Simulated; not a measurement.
# Settings compared: CdPS3

Run with:

```bash
dft run input.yaml --threads 1 --pin off --max-ram 2560MiB --backend cpu --events-out ev --progress --plain --runs-dir out
```

The input file (plane waves):

```yaml
crystal:
  lattice:
    - [3.159741, 5.472829, 0.0]
    - [-3.159741, 5.472829, 0.0]
    - [-3.159741, 1.824273, 6.596334]
  atoms:
    - { symbol: Cd, position: [0.3291, 0.3418, 0.9873] }
    - { symbol: Cd, position: [0.67128, 0.65744, 0.01394] }
    - { symbol: P, position: [0.0567, 0.8866, 0.17] }
    - { symbol: P, position: [0.9424, 0.1152, 0.8271] }
    - { symbol: S, position: [0.7651, 0.1362, 0.2603] }
    - { symbol: S, position: [0.0987, 0.5048, 0.2603] }
    - { symbol: S, position: [0.3965, 0.8384, 0.2603] }
    - { symbol: S, position: [0.2303, 0.8648, 0.7413] }
    - { symbol: S, position: [0.9049, 0.489, 0.7413] }
    - { symbol: S, position: [0.6061, 0.1636, 0.7413] }
  symmetry: { tolerance: 0.0003 }
kpoints:
  mp_grid: { grid: [4, 4, 4], shift: [0, 0, 0] }
magnetization:
  spin_polarized: false
scf:
  occupations: { method: gaussian, width: 0.0714 }
hamiltonian:
  pseudopotentials: { kind: paw }
  xc: r2scan
basis:
  ecutwfc: 500
output:
  forces: true
  stress: true
  eigenvalues: true
```

Origin of the cell: a database entry, scaled a little.

Output of this run (shortened):

```
Warning: the atoms were moved onto the symmetric positions of the space group found under crystal.symmetry.tolerance 3.0e-4 (fractional; no operation is sought that the atoms, as they stand i […]
Pseudopotentials: kind: paw
Pseudopotential: Cd, paw, valence charge 20, recommended cutoff 500 eV (meta_gga), Cd.paw
Pseudopotential: P, paw, valence charge 5, recommended cutoff 500 eV (meta_gga), P.paw
Pseudopotential: S, paw, valence charge 6, recommended cutoff 500 eV (meta_gga), S.paw
Functional definition: r2SCAN
  exchange = r2scan_x(k0 = k0, k1 = k1, a1 = a1)
  correlation = r2scan_c
Crystal: 10 atoms, lattice volume = 228.137 Å³
Basis set: ecut = 500 eV, 5785 PW (Γ), exchange–correlation on 192×192×240 points (64 copies of the dense FFT grid, shifted against one another)
Bands: 53, of which v1, the nominal top of the filled ones, is band 43 counted from 1 (42 counted from 0)
[… 12 lines left out …]
Initial density: superposition of atomic densities (neutral atoms: chi_scale 0, normalization atom), corrected by the library's trained network
Functional: x = r2scan, c = r2scan; τ floored in thin density (d = 2e-4 eV/Å³)
SCF iter   1: F=—  HF=-23494.819092 eV  Δρ=5.97e-3  dr2=9.79e-2  dr2_τ=1.23e-1
SCF iter   2: F=—  HF=-23494.871904 eV  Δρ=3.33e-3  dr2=1.77e-2  dr2_τ=1.34e-3  defer=28
SCF iter   3: F=—  HF=-23494.870025 eV  Δρ=9.36e-4  dr2=2.29e-3  dr2_τ=1.45e-4  defer=14
SCF iter   4: F=—  HF=-23494.869975 eV  Δρ=1.54e-4  dr2=6.84e-5  dr2_τ=6.28e-6  defer=14
SCF iter   5: F=—  HF=-23494.869868 eV  Δρ=4.42e-5  dr2=1.08e-5  dr2_τ=4.54e-7  defer=14
SCF iter   6: F=—  HF=-23494.869870 eV  Δρ=1.87e-5  dr2=8.98e-7  dr2_τ=3.71e-8  defer=14
SCF iter   7: F=—  HF=-23494.869870 eV  Δρ=6.72e-6  dr2=1.06e-7  dr2_τ=4.06e-9
SCF iter   8: F=-23494.869870 eV  HF=-23494.869870 eV  Δρ=1.58e-6  dr2=8.80e-9  dr2_τ=4.71e-10
SCF 1 converged in 8 iterations: F = -23494.869870 eV  dr2 = 8.80e-9
SCF converged after 8 iterations
Free energy (F): -23494.869870 eV
Harris-Foulkes:  -23494.869870 eV  (|F-HF|=2.09e-9)
Internal energy: -23494.869870 eV  (E = F + TS)
E sigma→0 (E₀):  -23494.869870 eV
Fermi energy:    6.361773 eV
--- Per-component energies (eV) ---
  E_band       = -1174.382950
  E_kinetic    = 1788.085260
  E_local      = -10573.519512  (includes V_loc(G=0)·N_el)
  E_nonlocal   = 305.714292
  E_hartree    = 4797.901777
  E_xc         = -1001.266447
  E_vxc        = -1186.085897  (∫ρ·V_xc dr)
  E_paw        = -13022.394784  (= ΣΔE_a)
  E_vpaw       = -1172.027068  (= ΣTr[D̂ρ^β])
  E_aug_tail   = 0.000019  (compensation charges beyond the density's cutoff)
  E_vtau       = 67.648476  (kinetic-family band-sum trace: ∫τ·v_τ [+ j·A + Jᵃ·Aᵃ] dr)
  E_ewald      = -5787.420648
  E_core_change = -1.969826  (= ΣΔE_core)
  E_smearing   = -0.000000  (= −TS)
  Σ components = -23494.869870   (vs F -23494.869870, Δ=0.00e0)
--- Forces (eV/Å), atoms counted from 1 ---
  atom   1  Cd    -0.000000    -0.000000     0.024370
  atom   2  Cd     0.000000    -0.000000     0.033098
[… 3 lines left out …]
  atom   6  S     -0.436750     0.597310    -0.442484
  atom   7  S     -0.298911    -0.676892    -0.442484
  atom   8  S     -0.307604    -0.004887     0.271392
  atom   9  S      0.158035    -0.263950     0.271392
  atom  10  S      0.149570     0.268837     0.271392
  max |Σ_I F_I| component: 1.54e-5 eV/Å
--- Stress (GPa, compression-positive) ---
       -3.410619      -0.000000      -0.000000
        0.000000      -3.410619      -0.000000
        0.000000      -0.000000      -1.432651
  P = ⅓ Tr σ = -2.7513 GPa (-27.513 kbar)
```

The same input was run again with these changes:

1. `hamiltonian.xc` r2scan → pbesol
2. `hamiltonian.xc` r2scan → revpbe; `kpoints.mp_grid.grid` [4, 4, 4] → [3, 3, 3]
3. `basis.ecutwfc` 500 → "36.7 Ry"; `hamiltonian.dispersion` default → d4; `scf.algorithm` default → direct_min
4. `scf.max_iter` default → "yes please"

```csv
run,end,SCF iterations,P (GPa),max force component (eV/Å),moment (μB),ΔE(σ→0) (meV/atom)
base,converged,8,-2.75,0.736,–,0
1,converged,8,-3.53,0.529,–,–
2,converged,7,0.64,0.551,–,–
3,converged,7,-3.53,0.732,–,–
4,input refused,0,–,–,–,–
```

Energies are compared only where functional, datasets, charge and starting cell are the same.

Not properties of the system: run 2 (too coarse or loose: `kpoints.mp_grid.grid` = [3, 3, 3]).

Run 2: forces of this functional can be a tenth off on datasets made under PBE.
Run 3: the cutoff lies below the datasets' advice.

Time of the base run: 30 s of wall time on 1 CPU thread(s) of a shared host, from the program's own first density.
